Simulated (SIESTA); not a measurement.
The system is LuBi2ClO4.

```
CELL_PARAMETERS angstrom
3.82320 0.00000 0.00000
0.00000 3.82320 0.00000
0.00000 0.00000 8.85600
ATOMIC_POSITIONS crystal
Bi 0.50000 0.50000 0.28070
Bi 0.50000 0.50000 0.71930
Lu 0.00000 0.00000 0.00000
Cl 0.00000 0.00000 0.50000
O 0.00000 0.50000 0.15200
O 0.50000 0.00000 0.15200
O 0.00000 0.50000 0.84800
O 0.50000 0.00000 0.84800
```

| Property | Result |
| --- | --- |
| Program | SIESTA 5.4.2 |
| Task | single point |
| Functional | PBE |
| Potentials or basis | PseudoDojo 0.4 standard (PBE files) |
| Basis | DZP (energy shift 0.003 Ry; two zetas on semicore shells) |
| Grid cutoff | 800 Ry |
| Energy shift | 0.003 Ry |
| k mesh | 7 × 7 × 3 |
| Occupations | fermi-dirac, width 0.05 eV |
| Spin | no spin polarisation |

On this cell: pressure 6.8 GPa; largest force 1.007 eV/Å; band gap on the k mesh 1.23 eV, indirect (least direct gap 1.46 eV).

The same run follows on a disturbed copy (atoms moved at random, drawn with an rms of 0.05 Å):

```
CELL_PARAMETERS angstrom
3.82320 0.00000 0.00000
0.00000 3.82320 0.00000
0.00000 0.00000 8.85600
ATOMIC_POSITIONS crystal
Bi 0.50929 0.49448 0.28151
Bi 0.49186 0.49522 0.71766
Lu 0.99268 0.00542 0.99585
Cl 0.99940 0.99026 0.50085
O 0.99692 0.49961 0.15043
O 0.50525 0.99397 0.15509
O 0.01384 0.50545 0.84223
O 0.50383 0.01285 0.84359
```

Task: What changes?

Result: The energy moves by +16.3 meV/atom; pressure 7.1 GPa; largest force 1.999 eV/Å; band gap on the k mesh 1.27 eV, indirect (least direct gap 1.54 eV).

Forces in eV/Å, atoms in the order of the input:
```
Bi  -0.348  0.017  0.913
Bi   0.716  0.568 -1.778
Lu   0.299 -0.114  0.396
Cl   0.035  0.081 -0.027
O    0.401 -0.039 -0.603
O   -0.214  0.106 -0.879
O   -0.948  0.094  1.020
O    0.057 -0.714  0.957
```

Stress tensor (GPa, compression positive):
```
 7.96 -0.11 -1.71
-0.11  8.35 -0.82
-1.71 -0.82  5.08
```

Caveats: spin-orbit coupling is left out, which as a rule narrows the gap of such compounds by several tenths of an eV; an odd mesh through Γ misses points on the zone boundary, where band edges often lie; the basis of atomic orbitals isn't converged, which shifts pressures, moduli and gaps; forces of over 1 eV/Å show positions far from the minimum, so gaps and moduli don't describe the material at rest (some runs).

Of two timed runs behind this (PBE single point; inputs of 8 atoms), the shorter needed 3.4 min of wall time and the longer 3.8 min, on one thread of Intel Xeon 6975P-C (Granite Rapids). Launch command of the longer: `siesta LuBi2ClO4.fdf > LuBi2ClO4.out 2>&1`. The hosts were shared, so the times are rough.
